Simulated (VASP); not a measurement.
# MgTe (P6_3mc) in VASP: reference runs

How does MgTe come out in PBE? The cell is run as given and disturbed, and energy against volume gives the equilibrium volume and stiffness.

Program: VASP 6.6.1. These are calculated values, not measurements. Logs are shortened: lines on timing, memory, paths and dates and some standing lists are left out, and cuts for length are marked.

### Step 1. Starting point

Symmetry: P6_3mc, No. 186, hexagonal system. The conventional cell has a = 4.520 Å, b = 4.520 Å, c = 7.330 Å, α = 90.00°, β = 90.00°, γ = 120.00°. Around Te (site symmetry 3m) lie 4 Mg at 2.74 to 2.82 Å. Around Mg (site symmetry 3m) lie 4 Te at 2.74 to 2.82 Å.

### Step 2. Single point, PBE

INCAR reads:

```
PREC = Accurate
ENCUT = 520
EDIFF = 1E-7
ISMEAR = -1
SIGMA = 0.05
LREAL = False
LASPH = True
NELM = 80
ALGO = Normal
ISIF = 2
LWAVE = False
LCHARG = False
GGA = PE
NBANDS = 16
```

KPOINTS reads:

```
regular mesh
0
Gamma
  7 7 4
```

POSCAR reads:

```
MgTe
1.0
    4.5200000000      0.0000000000      0.0000000000
   -2.2600000000      3.9144348251      0.0000000000
    0.0000000000      0.0000000000      7.3300000000
Te Mg
2 2
Direct
    0.6666666667      0.3333333333      0.8850000000
    0.3333333333      0.6666666667      0.3850000000
    0.6666666667      0.3333333333      0.5000000000
    0.3333333333      0.6666666667      0.0000000000
```

Potentials or basis: VASP PAW PBE potentials, release 64 (Te, Mg).

Started as:

```console
cat potpaw_PBE.64/Te/POTCAR potpaw_PBE.64/Mg/POTCAR > POTCAR
mpirun -np 1 vasp_std > vasp.out
```

OUTCAR:

```text
PREC = Accurate
   ENCUT = 520
   EDIFF = 1E-7
   ISMEAR = -1
   LREAL = False
   LASPH = True
   NELM = 80
   ISIF = 2
   GGA = PE

 ion  position               nearest neighbor table
   1  0.667  0.333  0.885-   4 2.74   4 2.74   4 2.74   3 2.82
   2  0.333  0.667  0.385-   3 2.74   3 2.74   3 2.74   4 2.82
   3  0.667  0.333  0.500-   2 2.74   2 2.74   2 2.74   1 2.82
   4  0.333  0.667  0.000-   1 2.74   1 2.74   1 2.74   2 2.82

  LATTYP: Found a hexagonal cell.
 ALAT       =     4.5200000000
 C/A-ratio  =     1.6216814159

  Lattice vectors:

 A1 = (   4.5200000000,   0.0000000000,   0.0000000000)
 A2 = (  -2.2600000000,   3.9144348251,   0.0000000000)
 A3 = (   0.0000000000,   0.0000000000,   7.3300000000)

Analysis of symmetry for initial positions (statically):
=====================================================================
 Subroutine PRICEL returns:
 Original cell was already a primitive cell.

 Routine SETGRP: Setting up the symmetry group for a
 hexagonal supercell.

 Subroutine GETGRP returns: Found 12 space group operations
 (whereof  6 operations were pure point group operations)
 out of a pool of 24 trial point group operations.

The static configuration has the point symmetry C_3v.
 The point group associated with its full space group is C_6v.

Analysis of symmetry for dynamics (positions and initial velocities):
=====================================================================
 Subroutine PRICEL returns:
 Original cell was already a primitive cell.

 Routine SETGRP: Setting up the symmetry group for a
 hexagonal supercell.

 Subroutine GETGRP returns: Found 12 space group operations
 (whereof  6 operations were pure point group operations)
 out of a pool of 24 trial point group operations.

The dynamic configuration has the point symmetry C_3v.
 The point group associated with its full space group is C_6v.

 Subroutine INISYM returns: Found 12 space group operations
 (whereof  6 operations are pure point group operations),
 and found     1 'primitive' translations

----------------------------------------------------------------------------------------

                                     Primitive cell

  volume of cell :     129.6915

  direct lattice vectors                    reciprocal lattice vectors
     4.520000000  0.000000000  0.000000000     0.221238938  0.127732360  0.000000000
    -2.260000000  3.914434825  0.000000000     0.000000000  0.255464721  0.000000000
     0.000000000  0.000000000  7.330000000     0.000000000  0.000000000  0.136425648

  length of vectors
     4.520000000  4.520000000  7.330000000     0.255464721  0.255464721  0.136425648

  position of ions in fractional coordinates (direct lattice)
     0.666666667  0.333333333  0.885000000
     0.333333333  0.666666667  0.385000000
     0.666666667  0.333333333  0.500000000
     0.333333333  0.666666667  0.000000000

  ion indices of the primitive-cell ions
   primitive index   ion index
                 1           1
                 2           2
                 3           3
                 4           4

----------------------------------------------------------------------------------------

 KPOINTS: regular mesh

Automatic generation of k-mesh.
 Grid dimensions read from file:
 generate k-points for:    7    7    4

 Generating k-lattice:

  Cartesian coordinates                     Fractional coordinates (reciprocal lattice)
     0.031605563  0.018247480  0.000000000     0.142857143  0.000000000  0.000000000
     0.000000000  0.036494960  0.000000000     0.000000000  0.142857143  0.000000000
     0.000000000  0.000000000  0.034106412     0.000000000  0.000000000  0.250000000

  Length of vectors
     0.036494960  0.036494960  0.034106412

  Shift w.r.t. Gamma in fractional coordinates (k-lattice)
     0.000000000  0.000000000  0.000000000

 Subroutine IBZKPT returns following result:
 ===========================================

 Found     24 irreducible k-points:

 Following reciprocal coordinates:
            Coordinates               Weight
  0.000000  0.000000  0.000000      1.000000
  0.142857  0.000000  0.000000      6.000000
  0.285714  0.000000  0.000000      6.000000
  0.428571  0.000000  0.000000      6.000000
  0.142857  0.142857  0.000000      6.000000
  0.285714  0.142857  0.000000     12.000000
[... 16 lines left out ...]
  0.428571  0.142857  0.500000      6.000000
  0.285714  0.285714  0.500000      6.000000
   k-points           NKPTS =     24   k-points in BZ     NKDIM =     24   number of bands    NBANDS=     16
   number of dos      NEDOS =    301   number of ions     NIONS =      4
   total plane-waves  NPLWV =  72576
   dimension x,y,z NGX =    36 NGY =   36 NGZ =   56
   dimension x,y,z NGXF=    72 NGYF=   72 NGZF=  112
   ions per type =               2   2
   NGX,Y,Z   is equivalent  to a cutoff of  13.24, 13.24, 12.70 a.u.
   NGXF,Y,Z  is equivalent  to a cutoff of  26.48, 26.48, 25.40 a.u.
 SYSTEM =  unknown system
   PREC   = accura    normal or accurate (medium, high low for compatibility)
   ISTART =      0    job   : 0-new  1-cont  2-samecut
   ICHARG =      2    charge: 1-file 2-atom 10-const
   ISPIN  =      1    spin polarized calculation?
   LNONCOLLINEAR =      F non collinear calculations
   LSORBIT =      F    spin-orbit coupling
   LASPH  =      T    aspherical Exc in radial PAW
   ENCUT  =  520.0 eV  38.22 Ry    6.18 a.u.   8.40  8.40 13.63*2*pi/ulx,y,z
   NELM   =     80;   NELMIN=  2; NELMDL= -5     # of ELM steps
   EDIFF  = 0.1E-06   stopping-criterion for ELM
   LREAL  =      F    real-space projection
   EDIFFG = 0.1E-05   stopping-criterion for IOM
   NSW    =      0    number of steps for IOM
   IBRION =     -1    ionic relax: 0-MD 1-quasi-New 2-CG
   NFREE  =      0    steps in history (QN), initial steepest desc. (CG)
   ISIF   =      2    stress and relaxation
   ISYM   =      2    0-nonsym 1-usesym 2-fastsym
   POTIM  = 0.5000    time-step for ionic-motion
   TEBEG  =    0.0;   TEEND  =   0.0 temperature during run
   PSTRESS=    0.0 pullay stress
   NELECT =      16.0000    total number of electrons
   NUPDOWN=      -1.0000    fix difference up-down
   EMIN   =  10.00;   EMAX   =-10.00  energy-range for DOS
   EFERMI =   0.00;   METHOD = LEGACY
   ISMEAR =    -1;   SIGMA  =   0.05  broadening in eV -4-tet -1-fermi 0-gaus
   EFERMI_NEDOS =   21; number of points for ismear=-14 and -15
   IALGO  =     38    algorithm
   IMIX   =      4    mixing-type and parameters
     AMIX     =   0.40;   BMIX     =  1.00
     AMIX_MAG =   1.60;   BMIX_MAG =  1.00
  volume/ion in A,a.u.               =      32.42       218.80
  Fermi-wavevector in a.u.,A,eV,Ry     =   0.814975  1.540080  9.036777  0.664184
  Thomas-Fermi vector in A             =   1.924979
   LORBIT       =      0    0 simple, 1 ext, 2 COOP (PROOUT), +10 PAW based schemes
   GGA     = PE    functional components
   LHFCALC =     F    Hartree Fock is set to
   AEXX    =    0.0000 exact exchange contribution
   IVDW    =     0    specifies the selected vdW correction
   LEPSILON=     F    determine dielectric tensor
   LRPA    =     F    only Hartree local field effects (RPA)
 non-spin polarized calculation
  energy-cutoff  :      520.00
  volume of cell :      129.69
 maximum number of plane-waves:      3532
 NGX is ok and might be reduce to    36
   NGX = 17   NGY = 17   NGZ = 27

 number of electron      16.0000000 magnetization

 Free energy of the ion-electron system (eV)
  ---------------------------------------------------
  ext. energy  EPLUGINS =         0.00000000
  ---------------------------------------------------
  free energy    TOTEN  =       -12.74004527 eV

  energy without entropy =      -12.74004527  energy(sigma->0) =      -12.74004527

 E-fermi :   3.2914     XC(G=0):  -7.9855

 val. band max:        2.2917645913   @ k =   0.0000   0.0000   0.0000
 cond. band min:       4.8444616539   @ k =   0.0000   0.0000   0.0000
 fundamental gap:      2.5526970626
 Fermi energy:         3.2914099370

 k-point     1 :       0.0000    0.0000    0.0000
  band No.  band energies     occupation
      1      -8.1619      2.00000
      2      -7.5055      2.00000
      3      -1.1228      2.00000
      4       1.6360      2.00000
      5       1.6360      2.00000
      6       2.1399      2.00000
[... 8 lines left out ...]
     15       8.4491      0.00000
     16       9.4880      0.00000

 k-point     2 :       0.1429    0.0000    0.0000
  band No.  band energies     occupation
      1      -8.0685      2.00000
      2      -7.4531      2.00000
      3      -0.9895      2.00000
      4       0.9341      2.00000
      5       1.3816      2.00000
      6       1.4486      2.00000
[... 8 lines left out ...]
     15       8.6080      0.00000
     16       8.9119      0.00000

 k-point     3 :       0.2857    0.0000    0.0000
  band No.  band energies     occupation
      1      -7.8273      2.00000
      2      -7.3432      2.00000
      3      -0.6953      2.00000
      4      -0.0677      2.00000
      5       0.2845      2.00000
      6       1.1151      2.00000
[... 8 lines left out ...]
     15       9.1791      0.00000
     16       9.6723      0.00000

 k-point     4 :       0.4286    0.0000    0.0000
  band No.  band energies     occupation
      1      -7.5720      2.00000
      2      -7.2891      2.00000
      3      -0.9582      2.00000
      4      -0.4650      2.00000
      5       0.0919      2.00000
      6       0.8964      2.00000
[... 8 lines left out ...]
     15       9.5304      0.00000
     16      10.5300      0.00000
[... 324 lines left out ...]
 k-point    22 :       0.2857    0.1429    0.5000
  band No.  band energies     occupation
      1      -7.4715      2.00000
      2      -7.4715      2.00000
      3      -0.7833      2.00000
      4      -0.7833      2.00000
      5       0.8621      2.00000
      6       0.8621      2.00000
[... 8 lines left out ...]
     15       9.2822      0.00000
     16       9.2822      0.00000

 k-point    23 :       0.4286    0.1429    0.5000
  band No.  band energies     occupation
      1      -7.3835      2.00000
      2      -7.3835      2.00000
      3      -1.0380      2.00000
      4      -1.0380      2.00000
      5       0.7000      2.00000
      6       0.7000      2.00000
[... 8 lines left out ...]
     15      10.6395      0.00000
     16      10.6395      0.00000

 k-point    24 :       0.2857    0.2857    0.5000
  band No.  band energies     occupation
      1      -7.3630      2.00000
      2      -7.3630      2.00000
      3      -0.8980      2.00000
      4      -0.8980      2.00000
      5       0.2661      2.00000
      6       0.2661      2.00000
[... 8 lines left out ...]
     15       9.1514      0.00000
     16       9.1514      0.00000

------------------------ aborting loop because EDIFF is reached ----------------------------------------

  FORCE on cell =-STRESS in cart. coord.  units (eV):
  Direction    XX          YY          ZZ          XY          YZ          ZX
  --------------------------------------------------------------------------------------
  -------------------------------------------------------------------------------------
  Total        2.3189821      2.3189821      1.2017938      0.0000000     -0.0000000      0.0000000
  in kB       28.6481443     28.6481443     14.8466698      0.0000000     -0.0000000      0.0000000
  external PRESSURE =      24.0476528 kB  Pullay stress =       0.0000000 kB

 VOLUME and BASIS-vectors are now :
 -----------------------------------------------------------------------------
  energy-cutoff  :      520.00
  volume of cell :      129.69
      direct lattice vectors                 reciprocal lattice vectors
     4.520000000  0.000000000  0.000000000     0.221238938  0.127732360  0.000000000
    -2.260000000  3.914434825  0.000000000     0.000000000  0.255464721  0.000000000
     0.000000000  0.000000000  7.330000000     0.000000000  0.000000000  0.136425648

 POSITION                                       TOTAL-FORCE (eV/Angst)
 -----------------------------------------------------------------------------------
      2.26000      1.30481      6.48705        -0.000000      0.000000     -0.235065
     -0.00000      2.60962      2.82205        -0.000000      0.000000     -0.235065
      2.26000      1.30481      3.66500         0.000000      0.000000      0.235065
     -0.00000      2.60962      0.00000        -0.000000     -0.000000      0.235065
 -----------------------------------------------------------------------------------
    total drift:                               -0.000000     -0.000000      0.000228

  FREE ENERGIE OF THE ION-ELECTRON SYSTEM (eV)
  ---------------------------------------------------
  free  energy   TOTEN  =       -12.7400452705 eV

  energy  without entropy=      -12.7400452704  energy(sigma->0) =      -12.74004527
```

It took 42 s on 1 thread of Intel Xeon Platinum 8488C (Sapphire Rapids), shared host; peak memory 0.26 GiB.

What came out:

- Free energy: -12.7400 eV
- Pressure: 2.4 GPa
- Largest force: 0.235 eV/Å
- Band gap on the k mesh: 2.55 eV, direct

Forces in eV/Å, atoms in the order of the input:
```
Te   0.000  0.000 -0.235
Te   0.000  0.000 -0.235
Mg   0.000  0.000  0.235
Mg   0.000  0.000  0.235
```

Stress tensor (GPa, compression positive):
```
2.86 0.00 0.00
0.00 2.86 0.00
0.00 0.00 1.48
```

Caveat: spin-orbit coupling is left out, which moves the levels of the heavy elements.

### Step 3. Single point, PBE (atoms moved at random, drawn with an rms of 0.05 Å)

INCAR reads:

```
SYSTEM = MgTe
PREC = Accurate ; ENCUT = 520
EDIFF = 1E-7 ; ISMEAR = -1
SIGMA = 0.05 ; LREAL = .False.
LASPH = .True. ; NELM = 80
ALGO = Normal ; ISIF = 2
LWAVE = .False. ; LCHARG = .True.
GGA = PE ; LELF = .True.
LVHAR = .True. ; NBANDS = 16
```

KPOINTS reads:

```
Automatic mesh
0
Gamma
  7 7 4
  0 0 0
```

POSCAR reads:

```
MgTe
1.0
    4.5200000000      0.0000000000      0.0000000000
   -2.2600000000      3.9144348251      0.0000000000
    0.0000000000      0.0000000000      7.3300000000
Te Mg
2 2
Direct
    0.6720330000      0.3358630000      0.8937480000
    0.3399060000      0.6671720000      0.3804670000
    0.6614190000      0.3216640000      0.4980080000
    0.3363500000      0.6832370000      0.0016090000
```

Potentials or basis: VASP PAW PBE potentials, release 64 (Te, Mg).

Started as:

```console
cat potpaw_PBE.64/Te/POTCAR potpaw_PBE.64/Mg/POTCAR > POTCAR
mpirun -np 1 vasp_std > vasp.out
```

Wall time 2.9 min (1 thread of Intel Xeon Platinum 8488C (Sapphire Rapids), shared host); peak memory 0.39 GiB.

The run converged. Its results:

```yaml
Free_energy: -12.6925 eV
Pressure: 2.5 GPa
Largest_force: 0.717 eV/Å
Band_gap_on_the_k_mesh: 2.52 eV, direct
```

Forces on the atoms (eV/Å):
```
Te  -0.203  0.297 -0.620
Te  -0.121 -0.240  0.046
Mg   0.120  0.255  0.422
Mg   0.205 -0.312  0.152
```

Stress tensor (GPa, compression positive):
```
 2.35  0.13  0.28
 0.13  3.88 -0.06
 0.28 -0.06  1.38
```

Levels at points of the mesh, in eV from the valence-band top:
| k point | band 5 | band 6 | band 7 | band 8 | band 9 | band 10 | band 11 | band 12 |
| --- | --- | --- | --- | --- | --- | --- | --- | --- |
| (0.00, 0.00, 0.00) | -0.64 | -0.24 | -0.13 | 0.00 | 2.52 | 2.87 | 5.10 | 5.22 |
| (0.00, 0.00, 0.50) | -0.55 | -0.50 | -0.42 | -0.35 | 3.40 | 3.42 | 5.30 | 5.37 |

Caveat: spin-orbit coupling is left out, which moves the levels of the heavy elements; an odd mesh through Γ misses points on the zone boundary, where band edges often lie.

### Step 4. Equation of state, PBE, 30.48 Å³/atom (volume scaled by 0.94)

INCAR reads:

```
ALGO     = Normal         # electronic algorithm
EDIFF    = 1E-7           # SCF threshold, eV
ENCUT    = 520            # plane-wave cutoff, eV
GGA      = PE             # functional
ISIF     = 2              # what is computed and relaxed
ISMEAR   = -1             # smearing method
LASPH    = T              # aspherical terms in the spheres
LCHARG   = F              # write CHGCAR
LREAL    = F              # projectors in reciprocal space
LWAVE    = F              # write WAVECAR
NBANDS   = 16             # bands
NELM     = 60             # most SCF steps
PREC     = Accurate       # precision mode
SIGMA    = 0.05           # smearing width, eV
```

KPOINTS reads:

```
k-points
0
Gamma
  7 7 4
```

POSCAR reads:

```
MgTe
1.0
    4.4277292114      0.0000000000      0.0000000000
   -2.2138646057      3.8345259781      0.0000000000
    0.0000000000      0.0000000000      7.1803661769
Te Mg
2 2
Direct
    0.6666666667      0.3333333333      0.8850000000
    0.3333333333      0.6666666667      0.3850000000
    0.6666666667      0.3333333333      0.5000000000
    0.3333333333      0.6666666667      0.0000000000
```

Potentials or basis: VASP PAW PBE potentials, release 64 (Te, Mg).

Started as:

```console
cat potpaw_PBE.64/Te/POTCAR potpaw_PBE.64/Mg/POTCAR > POTCAR
mpirun -np 1 vasp_std > vasp.out
```

OUTCAR:

```text
EDIFF = 1E-7
   ENCUT = 520
   GGA = PE
   ISIF = 2
   ISMEAR = -1
   LASPH = T
   LREAL = F
   NELM = 60
   PREC = Accurate

 ion  position               nearest neighbor table
   1  0.667  0.333  0.885-   4 2.69   4 2.69   4 2.69   3 2.76
   2  0.333  0.667  0.385-   3 2.69   3 2.69   3 2.69   4 2.76
   3  0.667  0.333  0.500-   2 2.69   2 2.69   2 2.69   1 2.76
   4  0.333  0.667  0.000-   1 2.69   1 2.69   1 2.69   2 2.76

  LATTYP: Found a hexagonal cell.
[... 654 lines left out ...]
  FORCE on cell =-STRESS in cart. coord.  units (eV):
  Direction    XX          YY          ZZ          XY          YZ          ZX
  --------------------------------------------------------------------------------------
  -------------------------------------------------------------------------------------
  Total        4.6428360      4.6428360      3.1875510      0.0000000      0.0000000      0.0000000
  in kB       61.0175266     61.0175266     41.8917390      0.0000000      0.0000000      0.0000000
  external PRESSURE =      54.6422640 kB  Pullay stress =       0.0000000 kB

 VOLUME and BASIS-vectors are now :
 -----------------------------------------------------------------------------
  energy-cutoff  :      520.00
  volume of cell :      121.91
      direct lattice vectors                 reciprocal lattice vectors
     4.427729211  0.000000000  0.000000000     0.225849403  0.130394214  0.000000000
    -2.213864606  3.834525978  0.000000000     0.000000000  0.260788427  0.000000000
     0.000000000  0.000000000  7.180366177     0.000000000  0.000000000  0.139268663

 POSITION                                       TOTAL-FORCE (eV/Angst)
 -----------------------------------------------------------------------------------
      2.21386      1.27818      6.35462        -0.000000      0.000000     -0.272473
     -0.00000      2.55635      2.76444         0.000000      0.000000     -0.272473
      2.21386      1.27818      3.59018         0.000000      0.000000      0.272473
     -0.00000      2.55635      0.00000        -0.000000      0.000000      0.272473
 -----------------------------------------------------------------------------------
    total drift:                               -0.000000     -0.000000     -0.000182

  FREE ENERGIE OF THE ION-ELECTRON SYSTEM (eV)
  ---------------------------------------------------
  free  energy   TOTEN  =       -12.5525299181 eV

  energy  without entropy=      -12.5525299180  energy(sigma->0) =      -12.55252992
```

stdout:

```text
POSCAR found type information on POSCAR TeMg
 POSCAR found :  2 types and       4 ions
 scaLAPACK will be used
 LDA part: xc-table for (Slater+PW92), standard interpolation
 POSCAR, INCAR and KPOINTS ok, starting setup
 FFT: planning ... GRIDC
 FFT: planning ... GRID_SOFT
 FFT: planning ... GRID
 WAVECAR not read
 entering main loop
```

Run time: 41 s. Hardware: 1 thread of Intel Xeon Platinum 8488C (Sapphire Rapids), shared host; peak memory 0.25 GiB.

What came out:

| Item | Value |
| --- | --- |
| Free energy | -12.5525 eV |
| Pressure | 5.5 GPa |
| Largest force | 0.272 eV/Å |
| Band gap on the k mesh | 2.85 eV, direct |

Caveat: spin-orbit coupling is left out, which moves the levels of the heavy elements; an odd mesh through Γ misses points on the zone boundary, where band edges often lie.

(Continued in part 2 of 2.)
